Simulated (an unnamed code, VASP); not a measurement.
Given: the input of a run of the unnamed code on MgSi.

Contents of input.yaml:

```yaml
crystal:
  lattice:
    - [2.8490223611, 0.0, 0.0]
    - [0.0, 2.8490223611, 0.0]
    - [0.0, 0.0, 4.0196600873]
  atoms:
    - { symbol: Si, position: [0.5, 0.5, 0.5] }
    - { symbol: Mg, position: [0.0, 0.0, 0.0] }
hamiltonian:
  xc: pbe
  pseudopotentials: { kind: paw }
kpoints:
  mp_grid: { grid: [9, 9, 7] }
scf:
  occupations: { method: fermi_dirac, width: 0.05 }
output:
  forces: true
  stress: true
  eigenvalues: true
```

Potentials or basis: unnamed-code PAW.

Command:

```console
$ dft run input.yaml --threads 2 --pin off --max-ram 5120MiB --backend cpu --events-out ev --progress --plain --runs-dir out
```

**Question.** Translate it to VASP 6.6.1. Potentials there: VASP PAW PBE potentials, release 64 (Si, Mg).

**Answer.** As run (the cutoff follows the program's own potentials):

INCAR

```
PREC = Accurate
ENCUT = 520
EDIFF = 1E-7
ISMEAR = -1
SIGMA = 0.05
LREAL = False
LASPH = True
NELM = 100
ALGO = Normal
ISIF = 2
LWAVE = False
LCHARG = False
GGA = PE
NBANDS = 10
```

The input KPOINTS:

```
Automatic mesh
0
Gamma
  9 9 7
```

POSCAR

```
MgSi
1.0
    2.8490223611      0.0000000000      0.0000000000
    0.0000000000      2.8490223611      0.0000000000
    0.0000000000      0.0000000000      4.0196600873
Si Mg
1 1
Direct
    0.5000000000      0.5000000000      0.5000000000
    0.0000000000      0.0000000000      0.0000000000
```

Potentials or basis: VASP PAW PBE potentials, release 64 (Si, Mg).

Run with:

```bash
$ cat potpaw_PBE.64/Si/POTCAR potpaw_PBE.64/Mg/POTCAR > POTCAR
$ mpirun -np 1 vasp_std > vasp.out
```

Both were run:

|  | VASP | unnamed code | unnamed code less VASP |
| --- | --- | --- | --- |
| gap on the k mesh at the Fermi level (eV) | none | none | - |
| pressure (GPa) | 4.3 | 4.4 | +0.16 |
| largest component of the traceless stress (GPa) | 4.19 | 4.14 | -0.046 |

A gap of «none» marks a metal or a gap that the smearing closes. The two sets of potentials don't hold the same shells in valence.

Time and hardware:

|  | unnamed code | VASP |
| --- | --- | --- |
| wall time | 0.4 s | not given |
| run on | 2 threads | 1 core |
| processor | Intel Xeon 6975P-C (Granite Rapids) | Intel Xeon Platinum 8488C (Sapphire Rapids) |
| launch command | `dft run input.yaml --threads 2 --pin off --max-ram 5120MiB --backend cpu --events-out ev --progress --plain --runs-dir out` | `mpirun -np 1 vasp_std > vasp.out` |

Each time is that of a single run on a host shared with other jobs, which can slow it. A time includes anything else that the run computed. The unnamed code was a development build.
